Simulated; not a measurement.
**LaS (Fm-3m): an equation of state far from equilibrium**

An exercise on one series of results from a longer session: the logs are not shown, and one member is left open.

Method: DFT r²SCAN, scalar-relativistic, plane waves, PAW.

**Starting point**

The structure is cubic, space group Fm-3m (No. 225). The conventional cell has a = 5.888 Å, b = 5.888 Å, c = 5.888 Å, α = 90.00°, β = 90.00°, γ = 90.00°. La (site symmetry m-3m) is surrounded by 6 S at 2.94 Å. S (site symmetry m-3m) has 6 La at 2.94 Å as nearest neighbours.

Structure file:

```
CELL_PARAMETERS angstrom
0.00000 2.94410 2.94410
2.94410 0.00000 2.94410
2.94410 2.94410 0.00000
ATOMIC_POSITIONS crystal
La 0.00000 0.00000 0.00000
S 0.50000 0.50000 0.50000
```

An earlier run at r²SCAN left this cell at 25.519 Å³/atom and 0.03 GPa (14×14×14 mesh).

The first run:

Contents of input.yaml:

```yaml
crystal:
  lattice:
    - [0.0, 2.9043101087, 2.9043101087]
    - [2.9043101087, 0.0, 2.9043101087]
    - [2.9043101087, 2.9043101087, 0.0]
  atoms:
    - { symbol: La, position: [0.0, 0.0, 0.0] }
    - { symbol: S, position: [0.5, 0.5, 0.5] }
basis:
  ecutwfc: 500
  ecutrho_ratio: 4
kpoints:
  mp_grid: { grid: [14, 14, 14] }
hamiltonian:
  xc: r2scan
scf:
  occupations: { method: gaussian, width: 0.05 }
output:
  forces: true
  stress: true
  eigenvalues: true
```

On the command line:

```bash
dft run input.yaml --threads 1 --pin off --max-ram 2560MiB --backend cpu --events-out ev --progress --plain --runs-dir out
```

Among the steps run: Volume × 0.96; Volume × 1.04; Volume × 0.92; Volume × 0.88; Volume × 0.84; Volume × 0.8; Volume × 0.76; Volume × 0.72.

One table of the session follows, with a row left open; its other results are not shown here.

```
volume (Å³/atom)  energy above the lowest (meV/atom)  pressure (GPa)
          18.373                               943.4            56.5
          19.394                               631.1            42.1
          20.415                               400.7            30.7
          21.436                               235.4            21.6
          22.456                               122.0            14.3
          23.477                                50.2             8.5
          24.498                                   ?               ?
          25.519                                 0.0             0.0
          26.539                                 9.8            -3.0
```

Estimate the missing values for volume (Å³/atom) = 24.498.

Worked estimate for «energy above the lowest (meV/atom)». A straight line through the neighbours (23.477, 50.2) and (25.519, 0.0) gives 50.2 + (0.0 − 50.2) × (24.498 − 23.477) / (25.519 − 23.477) = 25.1; a parabola fitted to 4 rows on both sides gives 11.5.

As computed: energy above the lowest (meV/atom): 11.7; pressure (GPa): 3.8. In «energy above the lowest (meV/atom)» the line misses by +13.4 and the parabola by -0.2.

Caveats from the session: Other structures may be lower in enthalpy at these pressures.

Run times: 9 of the runs behind this (r2SCAN single point; inputs of 2 atoms) needed 7 to 11 s of wall time each (median 7.6 s), on one thread of Arm Neoverse V2. The hosts were shared, so the times are rough. The program was a development build.
